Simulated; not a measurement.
Here is a calculation.

The input input.yaml:

```yaml
crystal:
  lattice:
    - [3.54045614, 0.0, 0.0]
    - [0.0, 4.75547185, 0.0]
    - [0.0, 0.0, 8.39404235]
  atoms:
    - { symbol: Br, position: [0.5, 0.5, 0.33404214] }
    - { symbol: Br, position: [0.0, 0.0, 0.66595786] }
    - { symbol: Cr, position: [0.0, 0.5, 0.1212566] }
    - { symbol: Cr, position: [0.5, 0.0, 0.8787434] }
    - { symbol: S, position: [0.0, 0.0, 0.07049857] }
    - { symbol: S, position: [0.5, 0.5, 0.92950143] }
hamiltonian:
  xc: pbe
  pseudopotentials: { kind: paw }
magnetization:
  spin_polarized: true
  initial_magnetization: 0.0
  spin_locking: { lock_magnetization: hard }
kpoints:
  mp_grid: { grid: [6, 5, 3] }
scf:
  occupations: { method: fermi_dirac, width: 0.05 }
  lower_state_search: "off"
output:
  forces: true
  stress: true
  eigenvalues: true
```

Potentials or basis: built-in PAW.

Command:

```sh
$ dft run input.yaml --threads 2 --pin off --max-ram 5632MiB --backend cpu --events-out ev --progress --plain --runs-dir out
```

(1) What does it give for the pressure?

(2) Estimate the largest force.

Answers

(1) -4.7 GPa.

(2) 0.413 eV/Å.

Caveat: the total moment is fixed, so each spin has its own Fermi level; the thresholds are loose for stress.

Time and hardware: the PBE single point behind this (6 atoms in its input) needed 7.4 s of wall time on 2 threads of Arm Neoverse V1, with a peak memory of 0.48 GiB. The host was shared, and the program was a development build.
